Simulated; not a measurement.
**Na6S2ClO8F, one structure, two calculations**

Cell: a Materials Project structure (computed, not necessarily an observed phase).

```cif
data_Na6S2ClO8F
_symmetry_space_group_name_H-M 'Fm-3m'
_symmetry_Int_Tables_number 225
_cell_length_a 9.9896
_cell_length_b 9.9896
_cell_length_c 9.9896
_cell_angle_alpha 90.000
_cell_angle_beta 90.000
_cell_angle_gamma 90.000
loop_
_atom_site_label
_atom_site_type_symbol
_atom_site_symmetry_multiplicity
_atom_site_Wyckoff_symbol
_atom_site_fract_x
_atom_site_fract_y
_atom_site_fract_z
Na Na 24 e 0.2218 0.5000 0.5000
S S 8 c 0.7500 0.7500 0.7500
Cl Cl 4 b 0.5000 0.5000 0.5000
O O 32 f 0.3355 0.1645 0.3355
F F 4 a 0.0000 0.0000 0.0000
```

One atom of each set is listed; the run and its k-mesh use a cell of 18 atoms with edges of 7.06, 7.06, 7.06 Å.

First run. The numbers come from a DFT calculation (PBE, plane waves and PAW, scalar-relativistic, 420 eV cutoff, Γ-centred 4×4×4 k-points, Fermi–Dirac smearing 0.02 eV).

| site | V_zz (10²¹ V/m²) | η |
| --- | --- | --- |
| Na | -0.16 | 0.00 |
| O | 12.91 | 0.00 |

Second run. The same atoms and settings, except that the functional is r2SCAN and the cutoff is 500 eV.

Question: What does the second run give?

Answer: 

```json
{"site": "Na", "V_zz": "-0.17", "η": "0.00", "change of V_zz": "-0.01"}
{"site": "O", "V_zz": "13.30", "η": "0.00", "change of V_zz": "+0.39"}
```

The largest change of V_zz is on O, from 12.91 to 13.30. In per cent, |V_zz| changes by +3 on O (all sites that start above 0.5). Sites without a gradient aren't listed.

For the first run: At this cell the PBE pressure is 5 GPa, so with PBE the cell would grow if it were relaxed. The entry's cell may itself be off. The largest force is 0.8 eV/Å, so the atoms aren't at the calculated equilibrium and relaxing them would move these values.

Of two timed runs behind this (inputs of 18 atoms), the shorter needed 12 s of wall time and the longer 27 s, on one thread of Intel Xeon Platinum 8375C (Ice Lake). Launch command: `dft run input.yaml --threads 1 --pin off --max-ram 2560MiB --backend cpu --events-out ev --progress --plain --runs-dir out`. The hosts were shared with other jobs. The program was a development build.
